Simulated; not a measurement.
The cell is the one relaxed in the Materials Project (mp-291), not relaxed further here; entries there can be hypothetical.

TiOs: DFT, r2SCAN, all-electron LAPW, scalar-relativistic. What sets it apart from a plain run of this crystal: Fermi–Dirac smearing of 0.01 eV.

Command: `dft run input.yaml --threads 1 --pin off --max-ram 2048MiB --backend cpu --events-out ev --progress --plain --runs-dir out` The run took 29 s on 1 thread of Arm Neoverse V2, with other jobs on the host.

```yaml
crystal:
  lattice:
    - [3.08463336, 0.0, 0.0]
    - [0.0, 3.08463336, 0.0]
    - [0.0, 0.0, 3.08463336]
  atoms:
    - { symbol: Ti, position: [0.5, 0.5, 0.5] }
    - { symbol: Os, position: [0.0, 0.0, 0.0] }
kpoints:
  mp_grid: { grid: [12, 12, 12] }
scf:
  occupations: { method: fermi_dirac, width: 0.01 }
hamiltonian:
  xc: r2scan
  pseudopotentials: { kind: all_electron, lapw: { basis_error: 0.0005 } }
output:
  forces: true
  stress: true
  eigenvalues: true
```

Output:

```
LAPW: plane waves up to 8.808 Å⁻¹, error target 5.0e-4 eV per atom; small_component_spin mean_spin; Ti in spheres of 1.294 Å, 12 of its electrons in bands, Dirac shells []; Os in spheres of 1.377 Å, 40 of its electrons in bands, Dirac shells []
Engine: dft
Pseudopotentials: kind: all_electron
Pseudopotential: Ti, LAPW, valence charge 12, Koelling and Harmon's equation, gaussian nucleus
Pseudopotential: Os, LAPW, valence charge 40, Koelling and Harmon's equation, gaussian nucleus
Functional definition: r2SCAN
  parameter k0 = 0.174
  parameter k1 = 0.065
  parameter a1 = 4.9479
  exchange = r2scan_x(k0 = k0, k1 = k1, a1 = a1)
  correlation = r2scan_c
Crystal: 2 atoms, lattice volume = 29.350 Å³
Basis set: ecut = 295.5827774791184 eV, 341 PW (Γ), exchange–correlation at level 3
Bands: 32, of which v1, the nominal top of the filled ones, is band 26 counted from 1 (25 counted from 0)
Symmetry: 48 space group operations
Space group: Pm-3m (ITA 221), of the structure as read, at distance tolerance 3.1e-5 Å
k-points: 84 of 1728
Non-local potential: Ti, projectors of the file, none
Non-local potential: Os, projectors of the file, none
Initial density: superposition of atomic densities (chi_scale 0.1, normalization cell, long waves kept (reshape's long-wave potential 0.00 eV rms))
Initial wavefunctions: plane waves of lowest kinetic energy (no species holds an atomic orbital)
Functional: x = r2scan, c = r2scan; τ floored in thin density (d = 2e-4 eV/Å³)
iter 1 solved again at ethr=1.75e-3 eV; its pass at ethr=1.00e-1 eV (dr2=9.11e-1 eV) is discarded
SCF iter   1: F=—  HF=-492719.662904 eV  |F-HF|=—  |Δ(HF+E_count)|=         —  Δρ=4.77e-2  dr2=9.12e-1  dr2_τ=6.60e-1  ethr=1.75e-3  ⟨swp⟩=2.0  Hψ=16910  notcnv=0
preconditioner: auto → Resta (q_TF=auto, 3.001 Å⁻¹)  ε∞=12.5  [insulator: Δε(μ)=0.064 eV  Ē_g=7.000 eV  σ=0.010 eV  W_gap=0.62  n_scr=18 (ndim 8)  ℏωp=23.7 eV  f_vac=0.000  D(μ)=0.66/eV (n_scr^D=0)  ε∞_Penn≈12.5]
SCF iter   2: F=—  HF=-492719.507074 eV  |F-HF|=—  |Δ(HF+E_count)|=   1.56e-1  Δρ=4.65e-2  dr2=1.02e0  dr2_τ=2.87e0  ethr=1.75e-3  ⟨swp⟩=3.0  Hψ=8785  notcnv=0
preconditioner: auto → Kerker (q_TF=auto, 3.001 Å⁻¹)  [metal: Δε(μ)=0.027 eV  Ē_g=5.988 eV  σ=0.010 eV  W_gap=0.48  n_scr=18 (ndim 8)  ℏωp=23.7 eV  f_vac=0.000  D(μ)=1.00/eV (n_scr^D=6)]
SCF iter   3: F=—  HF=-492719.235535 eV  |F-HF|=—  |Δ(HF+E_count)|=   2.72e-1  Δρ=2.33e-2  dr2=2.34e-1  dr2_τ=2.51e-1  ethr=1.75e-3  ⟨swp⟩=2.0  Hψ=8064  notcnv=0
SCF iter   4: F=—  HF=-492719.214531 eV  |F-HF|=—  |Δ(HF+E_count)|=   2.10e-2  Δρ=1.08e-2  dr2=3.83e-2  dr2_τ=5.57e-3  ethr=4.50e-4  ⟨swp⟩=2.0  Hψ=8357  notcnv=0
SCF iter   5: F=—  HF=-492719.230582 eV  |F-HF|=—  |Δ(HF+E_count)|=         —  Δρ=3.56e-3  dr2=3.96e-3  dr2_τ=1.72e-2  ethr=7.37e-5  ⟨swp⟩=2.0  Hψ=8484  notcnv=0
the basis was enlarged: its passes take 5.8 MiB over the memory plan, 1 of 1 planned eigensolver slots
SCF iter   6: F=—  HF=-492719.232161 eV  |F-HF|=—  |Δ(HF+E_count)|=   1.58e-3  Δρ=1.38e-3  dr2=6.52e-4  dr2_τ=1.08e-3  ethr=7.62e-6  ⟨swp⟩=2.0  Hψ=8379  notcnv=0
SCF iter   7: F=—  HF=-492719.232442 eV  |F-HF|=—  |Δ(HF+E_count)|=   2.81e-4  Δρ=5.72e-4  dr2=1.71e-4  dr2_τ=1.20e-4  ethr=1.25e-6  ⟨swp⟩=2.3  Hψ=8061  notcnv=0
iter 8 solved again at ethr=2.31e-8 eV; its pass at ethr=3.29e-7 eV (dr2=1.20e-5 eV) is discarded
SCF iter   8: F=—  HF=-492719.232414 eV  |F-HF|=—  |Δ(HF+E_count)|=   2.82e-5  Δρ=1.62e-4  dr2=1.20e-5  dr2_τ=5.16e-6  ethr=2.31e-8  ⟨swp⟩=2.0  Hψ=13438  notcnv=0
SCF iter   9: F=—  HF=-492719.232413 eV  |F-HF|=—  |Δ(HF+E_count)|=   8.70e-7  Δρ=2.05e-5  dr2=1.13e-7  dr2_τ=1.69e-9  ethr=2.30e-8  ⟨swp⟩=2.0  Hψ=7979  notcnv=0
SCF iter  10: F=-492719.232413 eV  HF=-492719.232413 eV  |F-HF|=4.02e-8  |Δ(HF+E_count)|=   8.50e-8  Δρ=7.13e-6  dr2=1.60e-8  dr2_τ=6.56e-8  ethr=2.16e-10  ⟨swp⟩=3.0  Hψ=8333  notcnv=0
SCF 1 converged in 10 iterations: F = -492719.232413 eV  dr2 = 1.60e-8
SCF converged after 10 iterations
Free energy (F): -492719.232413 eV
Harris-Foulkes:  -492719.232413 eV  (|F-HF|=4.02e-8)
Internal energy: -492719.232319 eV  (E = F + TS)
E sigma→0 (E₀):  -492719.232366 eV
Entropy (-TS):   -0.000094 eV (-0.047 meV/atom)
Fermi energy:    23.516075 eV
--- Per-component energies (eV) ---
  E_band       = -2967.880546
  E_kinetic    = 552761.585877
  E_xc         = -10468.216753
  E_electrostatic = -1035012.601443  (all electrons and nuclei)
  E_smearing   = -0.000094  (= −TS)
  E_closure    = 0.000000  (closes the sum)
  Σ components = -492719.232413   (vs F -492719.232413, Δ=0.00e0)
  Basis errors (estimates in eV, not in F): energy 1.6e-4 per atom: plane waves 1.3e-4 (6.9e-5 summed), levels above the bands 0.0e0, relativity 7.8e-7, radial functions 2.6e-5, core shells 7.8e-7; eigenvalues (radial functions only) 9.6e-7; not estimated: angular momenta, meshes, grids; target (lapw.basis_error) 5.0e-4; muffin-tin radii Ti 1.294 Å, Os 1.377 Å
--- Forces (eV/Å), atoms counted from 1 ---
  atom   1  Ti    -0.00000000    -0.00000000     0.00000000
  atom   2  Os    -0.00000000     0.00000000     0.00000000
  max |Σ_I F_I| component: 6.57e-30 eV/Å
--- Stress (GPa, compression-positive) ---
       -1.029236      -0.000000       0.000000
       -0.000000      -1.029236       0.000000
        0.000000       0.000000      -1.029236
  P = ⅓ Tr σ = -1.0292 GPa (-10.292 kbar)
--- Band table (eV; the first three rows and the last of 84) ---
  k-point 0: bands = ["-247.7350", "-247.7350", "-247.6660", "-247.6660", "-247.6660", "-64.2944", "-35.8495", "-23.5674", "-23.5674", "-23.5674", "-23.5330", "-23.5330", "-23.5330", "-23.4871", "-23.0493", "-23.0493", "-23.0493", "-10.9187", "-10.9187", "-10.9187", "14.6102", "18.1811", "18.1811", "22.1720", "22.1720", "22.1720", "25.6801", "25.6801", "27.3626", "27.3626", "27.3626", "32.8560"]
  k-point 1: bands = ["-247.7350", "-247.7350", "-247.6660", "-247.6660", "-247.6660", "-64.2940", "-35.8484", "-23.5675", "-23.5673", "-23.5673", "-23.5330", "-23.5330", "-23.5330", "-23.4871", "-23.0595", "-23.0479", "-23.0479", "-10.9361", "-10.9189", "-10.9189", "14.7686", "18.2569", "18.2980", "22.1393", "22.1393", "22.2286", "25.5189", "25.7351", "27.0253", "27.0253", "27.2701", "32.3038"]
  k-point 2: bands = ["-247.7350", "-247.7350", "-247.6660", "-247.6660", "-247.6660", "-64.2928", "-35.8454", "-23.5678", "-23.5672", "-23.5672", "-23.5331", "-23.5328", "-23.5328", "-23.4872", "-23.0874", "-23.0443", "-23.0443", "-10.9837", "-10.9195", "-10.9195", "15.2248", "18.4790", "18.6256", "22.0543", "22.0543", "22.3936", "25.0687", "25.8832", "26.2875", "26.2875", "27.0078", "31.0074"]
  k-point 83: bands = ["-247.7350", "-247.7350", "-247.6660", "-247.6660", "-247.6660", "-64.2754", "-35.7863", "-23.5689", "-23.5689", "-23.5689", "-23.5315", "-23.5315", "-23.5315", "-23.4876", "-23.1781", "-23.1781", "-23.1781", "-11.1223", "-11.1223", "-11.1223", "19.6364", "19.6364", "19.6364", "21.9569", "21.9569", "21.9569", "25.1483", "25.1483", "26.8345", "26.8345", "30.7355", "33.5640"]
```
